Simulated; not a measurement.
# Straining InCu2

Method: DFT r2SCAN, scalar-relativistic, plane waves, PAW. (500 eV cutoff, 12×12×8 k-mesh, Gaussian smearing of 0.10 eV, no spin polarisation)

Starting point, cell and atoms relaxed:

```
CELL_PARAMETERS angstrom
4.41443 0.00000 0.00000
-2.20722 3.82301 0.00000
0.00000 0.00000 5.28667
ATOMIC_POSITIONS crystal
In 0.33333 0.66667 0.75000
In 0.66667 0.33333 0.25000
Cu 0.33333 0.66667 0.25000
Cu 0.66667 0.33333 0.75000
Cu 0.00000 0.00000 0.00000
Cu 0.00000 0.00000 0.50000
```

Deformation: uniaxial strain along c, with the lengths of a and b and the atoms relaxed and the angles held, all within the symmetry that the strain leaves. Energies are extrapolated to zero smearing.

```csv
strain (%),ΔE (meV/atom),a (Å),b (Å),c (Å)
-4.5,28.3,4.440,4.440,5.049
-3.0,11.9,4.431,4.431,5.128
-1.5,2.8,4.423,4.423,5.207
+0.0,0.0,4.414,4.414,5.287
+1.5,2.3,4.402,4.402,5.366
+3.0,7.4,4.388,4.388,5.445
+4.5,15.3,4.379,4.379,5.525
```

**Question.** What stiffness (1/V) d²E/dε² at zero strain does a cubic fit over all points give?

**Answer.** A cubic fit gives (1/V) d²E/dε² = 232 GPa at zero strain (Young's modulus along this axis, angles held).

**Question.** How does the free axis a answer a small strain?

**Answer.** Between the innermost points its strain is -0.16 times the applied one.

Cost: 7 runs of about 34 core-minutes in all, on Oxide Virtual Turin-like Processor (Zen 5) (shared hosts).